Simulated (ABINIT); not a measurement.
TiSe2, 3 atoms in the cell. It takes space group P-3m1 (No. 164, trigonal). The conventional cell has a = 3.536 Å, b = 3.536 Å, c = 6.004 Å, α = 90.00°, β = 90.00°, γ = 120.00°. Se (site symmetry 3m) has 3 Ti at 2.55 Å as nearest neighbours. Around Ti (site symmetry -3m) lie 6 Se at 2.55 Å. 

```yaml
Program: ABINIT 10.8.3 (patched build)
Task: single point
Functional: LDA
Potentials_or_basis: HGH LDA
Cutoff: 408 eV
k_mesh: 7 × 7 × 4
Occupations: fermi-dirac, width 0.05 eV
Spin: no spin polarisation
```

Potentials or basis: HGH LDA.

Run with:

```sh
$ abinit run.abi > log 2>&1
```

Hardware: 1 thread of Arm Neoverse V2 (shared host).

Estimate the wall time of this run.

Run time: 9.3 s on 1 thread of Arm Neoverse V2 (shared host), peak memory 0.06 GiB. Counts: scf iterations 11, mpi ranks 1, k points 28, bands 12, plane waves 1234.
